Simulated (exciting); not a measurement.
# BeSe (F-43m) in exciting: notebook

One crystal, BeSe, is run at these levels: RPBE+D2, HTBS; tasks: optical spectrum, real-space fields.

All numbers are computed with exciting sodium; they aren't measurements. Logs are shortened: lines on timing, memory, paths and dates and some standing lists are left out, and cuts for length are marked.

## (1) The crystal as given

Symmetry: F-43m, No. 216, cubic system. The conventional cell has a = 5.070 Å, b = 5.070 Å, c = 5.070 Å, α = 90.00°, β = 90.00°, γ = 90.00°. Se (site symmetry -43m) is surrounded by 4 Be at 2.20 Å. Be (site symmetry -43m) is surrounded by 4 Se at 2.20 Å.

## (2) Optical spectrum, RPBE+D2

Contents of run_exciting.py:

```python
import subprocess
import xml.etree.ElementTree as ET
from ase.io import read
from ase.units import Bohr

atoms = read("BeSe.cif")
rmt = {'Se': 2.0, 'Be': 1.45}  # bohr
tasks = """
<groundstate do="fromscratch" ngridk="5 5 5" rgkmax="6" gmaxvr="14" lmaxapw="10" lmaxmat="10" lmaxvr="8" stype="Gaussian" swidth="0.00183747" nempty="28" ValenceRelativity="iora*" epsengy="1e-05" epspot="1e-05" maxscl="60" outputlevel="normal" vkloff="0.5 0.5 0.5">
  <libxc exchange="XC_GGA_X_RPBE" correlation="XC_GGA_C_PBE"/>
</groundstate>
<properties>
  <DFTD2/>
  <momentummatrix/>
  <dielmat intraband="false" wmax="0.8" wgrid="200" swidth="0.01" tevout="true">
    <epscomp>1 1</epscomp>
    <epscomp>2 2</epscomp>
    <epscomp>3 3</epscomp>
  </dielmat>
</properties>
"""

root = ET.Element("input")
ET.SubElement(root, "title").text = "BeSe"
structure = ET.SubElement(root, "structure", speciespath="./", tshift="false")
crystal = ET.SubElement(structure, "crystal", scale="1.0")
for vector in atoms.cell / Bohr:
    ET.SubElement(crystal, "basevect").text = " ".join(f"{x:.12f}" for x in vector)
symbols = atoms.get_chemical_symbols()
for element in dict.fromkeys(symbols):
    species = ET.SubElement(structure, "species", speciesfile=element + ".xml", rmt=str(rmt[element]))
    for symbol, position in zip(symbols, atoms.get_scaled_positions(wrap=False)):
        if symbol == element:
            ET.SubElement(species, "atom", coord=" ".join(f"{x:.12f}" for x in position))
root.extend(ET.fromstring("<tasks>" + tasks + "</tasks>"))
ET.indent(root)
ET.ElementTree(root).write("input.xml")
subprocess.run(["exciting_smp"], check=True)
```

Contents of BeSe.cif:

```cif
data_BeSe
_cell_length_a 3.58503138
_cell_length_b 3.58503138
_cell_length_c 3.58503138
_cell_angle_alpha 60.00000000
_cell_angle_beta 60.00000000
_cell_angle_gamma 60.00000000
_space_group_name_H-M_alt 'P1'
_space_group_name_Hall 'P 1'
_space_group_IT_number 1
loop_
_space_group_symop_operation_xyz
'x,y,z'
loop_
_atom_site_label
_atom_site_type_symbol
_atom_site_symmetry_multiplicity
_atom_site_Wyckoff_symbol
_atom_site_fract_x
_atom_site_fract_y
_atom_site_fract_z
_atom_site_occupancy
Se1 Se 1 a 0.7500000000 0.7500000000 0.7500000000 1
Be1 Be 1 a 0.0000000000 0.0000000000 0.0000000000 1
```

Potentials or basis: all-electron LAPW+lo, shipped species files, valence relativity iora*.

Command:

```sh
$ OMP_NUM_THREADS=1 python run_exciting.py
```

The log of the run:

```text
================================================================================
EXCITING SODIUM started
[... 10 lines left out ...]

 Lattice vectors (cartesian) :
      6.7747274607      0.0000000000      0.0000000000
      3.3873637304      5.8670860847      0.0000000000
      3.3873637304      1.9556953616      5.5315418084

 Reciprocal lattice vectors (cartesian) :
      0.9274447339     -0.5354604668     -0.3786277271
      0.0000000000      1.0709209336     -0.3786277271
      0.0000000000      0.0000000000      1.1358831814

 Unit cell volume                           :     219.8672216059
 Brillouin zone volume                      :       1.1281818710

 Species :    1 (Se)
     parameters loaded from                 :    Se.xml
     name                                   :    selenium
     nuclear charge                         :     -34.00000000
     electronic charge                      :      34.00000000
     atomic mass                            :  143935.27480000
     muffin-tin radius                      :       2.00000000
     # of radial points in muffin-tin       :     350

     atomic positions (lattice) :
       1 :   0.75000000  0.75000000  0.75000000

 Species :    2 (Be)
     parameters loaded from                 :    Be.xml
     name                                   :    beryllium
     nuclear charge                         :      -4.00000000
     electronic charge                      :       4.00000000
     atomic mass                            :   16428.20279000
     muffin-tin radius                      :       1.45000000
     # of radial points in muffin-tin       :     250

     atomic positions (lattice) :
       1 :   0.00000000  0.00000000  0.00000000

 Total number of atoms per unit cell        :       2

 Spin treatment                             :    spin-unpolarised

 Number of Bravais lattice symmetries       :      48
 Number of crystal symmetries               :      24

 k-point grid                               :       5    5    5
 k-point offset :       0.500000  0.500000  0.500000
 Total number of k-points                   :      35
 k-point set is reduced with crystal symmetries

 R^MT_min * |G+k|_max (rgkmax)              :       6.00000000
 Species with R^MT_min                      :       2 (Be)
 Maximum |G+k| for APW functions            :       4.13793103
 Maximum |G| for potential and density      :      14.00000000

 G-vector grid sizes                        :      32    32    32
 Total number of G-vectors                  :   10081

 Maximum angular momentum used for
     APW functions                          :      10
     computing H and O matrix elements      :      10
     potential and density                  :       8
     inner part of muffin-tin               :       2

 Total nuclear charge                       :     -38.00000000
 Total electronic charge                    :      38.00000000
 Total core charge                          :      20.00000000
 Total valence charge                       :      18.00000000

 Number of empty states                     :      28
 Total number of valence states             :      38

 Maximum Hamiltonian size                   :     288
 Maximum number of plane-waves              :     273
 Total number of local-orbitals             :      15

 Exchange-correlation type                  :     100
     libxc; exchange: Hammer, Hansen, and Norskov; correlation: Perdew, Burke & Ernzerhof (see libxc for references)

 Smearing scheme                            :    Gaussian
 Smearing width                             :       0.00183747

 Using multisecant Broyden potential mixing
[... 16 lines left out ...]
+ SCF iteration number :    1                                                  +
++++++++++++++++++++++++++++++++++++++++++++++++++++++++++++++++++++++++++++++++
 Total energy                               :     -2446.32986220
 _______________________________________________________________
 Fermi energy                               :         0.22899132
 Kinetic energy                             :      2502.78699483
 Coulomb energy                             :     -4857.84064202
 Exchange energy                            :       -89.47331268
 Correlation energy                         :        -1.80290234

 DOS at Fermi energy (states/Ha/cell)       :         0.00000000

 Electron charges :
     core                                   :        20.00000000
     core leakage                           :         0.00742084
     valence                                :        18.00000000
     interstitial                           :         4.22875853
     charge in muffin-tin spheres :
                  atom     1    Se          :        31.35519992
                  atom     2    Be          :         2.41604155
     total charge in muffin-tins            :        33.77124147
     total charge                           :        38.00000000
[... 530 lines left out ...]
 Electron charges :
     core                                   :        20.00000000
     core leakage                           :         0.00748360
     valence                                :        18.00000000
     interstitial                           :         4.25677912
     charge in muffin-tin spheres :
                  atom     1    Se          :        31.35134405
                  atom     2    Be          :         2.39187683
     total charge in muffin-tins            :        33.74322088
     total charge                           :        38.00000000

 Estimated fundamental gap                  :         0.11831394
        valence-band maximum at   35      0.9000  0.9000  0.9000
     conduction-band minimum at   10      0.5000  0.5000  0.1000

 RMS change in effective potential (target) :  0.123556E-07  ( 0.100000E-04)
 Absolute change in total energy   (target) :  0.220019E-06  ( 0.100000E-04)
 Charge distance                   (target) :  0.697936E-09  ( 0.100000E-04)

++++++++++++++++++++++++++++++++++++++++++++++++++++++++++++++++++++++++++++++++
| Convergency criteria checked for the last 2 iterations                       +
| Convergence targets achieved. Performing final SCF iteration                 +
++++++++++++++++++++++++++++++++++++++++++++++++++++++++++++++++++++++++++++++++
 Total energy                               :     -2445.31646829
 _______________________________________________________________
 Fermi energy                               :         0.24159992
 Kinetic energy                             :      2503.38405242
 Coulomb energy                             :     -4857.44203761
 Exchange energy                            :       -89.45506980
 Correlation energy                         :        -1.80341331

 DOS at Fermi energy (states/Ha/cell)       :         0.00000000

 Electron charges :
     core                                   :        20.00000000
     core leakage                           :         0.00748360
     valence                                :        18.00000000
     interstitial                           :         4.25677912
     charge in muffin-tin spheres :
                  atom     1    Se          :        31.35134405
                  atom     2    Be          :         2.39187683
     total charge in muffin-tins            :        33.74322088
     total charge                           :        38.00000000

 Estimated fundamental gap                  :         0.11831394
        valence-band maximum at    1      0.1000  0.1000  0.1000
     conduction-band minimum at   10      0.5000  0.5000  0.1000

++++++++++++++++++++++++++++++++++++++++++++++++++++++++++++++++++++++++++++++++
[... 9 lines left out ...]
| EXCITING SODIUM stopped                                                      =
================================================================================
```

input.xml:

```text
<input>
  <title>BeSe</title>
  <structure speciespath="./" tshift="false">
    <crystal scale="1.0">
      <basevect>6.774727460731 0.000000000000 0.000000000000</basevect>
      <basevect>3.387363730366 5.867086084709 0.000000000000</basevect>
      <basevect>3.387363730366 1.955695361570 5.531541808404</basevect>
    </crystal>
    <species speciesfile="Se.xml" rmt="2.0">
      <atom coord="0.750000000000 0.750000000000 0.750000000000" />
    </species>
    <species speciesfile="Be.xml" rmt="1.45">
      <atom coord="0.000000000000 0.000000000000 0.000000000000" />
    </species>
  </structure>
  <groundstate do="fromscratch" ngridk="5 5 5" rgkmax="6" gmaxvr="14" lmaxapw="10" lmaxmat="10" lmaxvr="8" stype="Gaussian" swidth="0.00183747" nempty="28" ValenceRelativity="iora*" epsengy="1e-05" epspot="1e-05" maxscl="60" outputlevel="normal" vkloff="0.5 0.5 0.5">
    <libxc exchange="XC_GGA_X_RPBE" correlation="XC_GGA_C_PBE" />
  </groundstate>
  <properties>
    <DFTD2 />
    <momentummatrix />
    <dielmat intraband="false" wmax="0.8" wgrid="200" swidth="0.01" tevout="true">
      <epscomp>1 1</epscomp>
      <epscomp>2 2</epscomp>
      <epscomp>3 3</epscomp>
    </dielmat>
  </properties>
</input>
```

stdout:

```text
Info(writepmat):
  Momentum matrix elements written to file PMAT.OUT

Info(dielmat):
  Optical conductivity tensor written to SIGMA_11.OUT
  Dielectric tensor written to EPSILON_11.OUT
  Electron energy loss spectrum written to LOSS_11.OUT
  Output energy is in eV

  Optical conductivity tensor written to SIGMA_22.OUT
  Dielectric tensor written to EPSILON_22.OUT
  Electron energy loss spectrum written to LOSS_22.OUT
  Output energy is in eV

  Optical conductivity tensor written to SIGMA_33.OUT
  Dielectric tensor written to EPSILON_33.OUT
  Electron energy loss spectrum written to LOSS_33.OUT
  Output energy is in eV
```

Run time: 1.9 min. Hardware: 1 thread of Intel Xeon Platinum 8259CL at 2.50GHz (Skylake/Cascade Lake), shared host; peak memory 0.34 GiB.

Results:

| Quantity | Value |
| --- | --- |
| All electrons inside the program's atomic spheres | Se 31.35; Be 2.39 (radii Se 2.0, Be 1.45 bohr) |
| Dispersion energy per atom | -0.184 eV |

Levels at points of the mesh, in eV from the Fermi level:
| k point | band 6 | band 7 | band 8 | band 9 | band 10 | band 11 | band 12 | band 13 |
| --- | --- | --- | --- | --- | --- | --- | --- | --- |
| (0.50, 0.50, 0.50) | -14.06 | -7.42 | -2.60 | -2.60 | 3.11 | 4.58 | 4.58 | 8.85 |

Dielectric function (mean over the directions given):
```csv
energy (eV),real part,imaginary part
0.33,6.40,0.02
0.76,6.45,0.05
1.31,6.59,0.09
1.74,6.76,0.13
2.29,7.08,0.19
2.83,7.54,0.28
3.27,8.07,0.39
3.81,9.04,0.64
4.25,10.27,1.04
4.79,12.84,2.73
5.33,15.42,7.70
5.77,11.18,13.68
6.31,5.45,17.97
6.75,1.89,12.44
7.29,-0.33,14.67
7.84,-5.27,9.98
8.27,-5.86,6.02
8.82,-3.26,3.87
9.36,-1.68,3.76
9.80,-2.71,4.75
10.34,-3.32,3.02
10.78,-2.57,2.08
11.32,-1.96,1.62
11.86,-1.19,1.57
12.30,-1.42,1.81
12.84,-1.45,1.38
13.28,-1.17,1.21
13.82,-1.10,1.06
14.37,-0.92,0.79
14.80,-0.71,0.71
15.35,-0.52,0.71
15.89,-0.60,0.66
16.33,-0.45,0.56
16.87,-0.35,0.49
17.31,-0.21,0.43
17.85,-0.18,0.51
18.39,-0.13,0.44
18.83,-0.15,0.46
19.37,-0.08,0.30
19.92,-0.02,0.30
```

Caveat: the dispersion energy is computed afterwards and isn't part of the total energy; spectra need much finer meshes, so this one isn't converged; independent-particle spectra lack excitons.

(Part 1 of 2 ends here.)
